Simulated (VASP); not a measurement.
The system is GaH.

```
CELL_PARAMETERS angstrom
0.00000 1.81012 1.81012
1.81012 0.00000 1.81012
1.81012 1.81012 0.00000
ATOMIC_POSITIONS crystal
Ga 0.00000 0.00000 0.00000
H 0.50000 0.50000 0.50000
```

The cell comes from a database or a generator and needn't be the stable form of this composition.

The cell isn't the ideal one: Fe -> Ga on all its sites, in the parent's cell.

```yaml
Program: VASP 6.6.1
Task: relaxation of cell and atoms
Functional: PBE
Potentials_or_basis: VASP PAW PBE potentials, release 64 (Ga_d, H)
Cutoff: 600 eV
k_mesh: 10 × 10 × 10
Occupations: gaussian, width 0.1 eV
Spin: no spin polarisation
```

At the start: pressure 146.4 GPa; volume 5.93 Å³/atom.

Q: How do energy, volume and symmetry change on relaxing?

A: Over 4 steps the energy falls by 1352.1 meV/atom and the volume is 11.52 Å³/atom (+94.2 %); space group Fm-3m (No. 225, to 0.05 Å).

The path:
| step | energy change (eV) | largest force (eV/Å) | pressure (GPa) | volume (Å³) |
| --- | --- | --- | --- | --- |
| 1 | 0.0000 | 0.0000 | 146.36 | 11.86 |
| 2 | -2.7002 | 0.0000 | -1.41 | 23.81 |
| 3 | -2.6949 | 0.0000 | 2.73 | 21.73 |
| 4 | -2.7043 | 0.0000 | -0.25 | 23.04 |

Final structure:
```xyz
2
Lattice="0.0000 2.2585 2.2585 2.2585 0.0000 2.2585 2.2585 2.2585 0.0000" Properties=species:S:1:pos:R:3 pbc="T T T"
Ga    2.2585    2.2585    0.0000
H     2.2585    2.2585    2.2585
```

Caveat: the volume moved by over 15 % at a fixed basis, so the end points are rough.

The PBE cell relaxation behind this (2 atoms in its input) needed 28 s (wall time) on one MPI rank of Intel Xeon Platinum 8488C (Sapphire Rapids). The command was `mpirun -np 1 vasp_std > vasp.out`. The host was shared, so the time is rough.
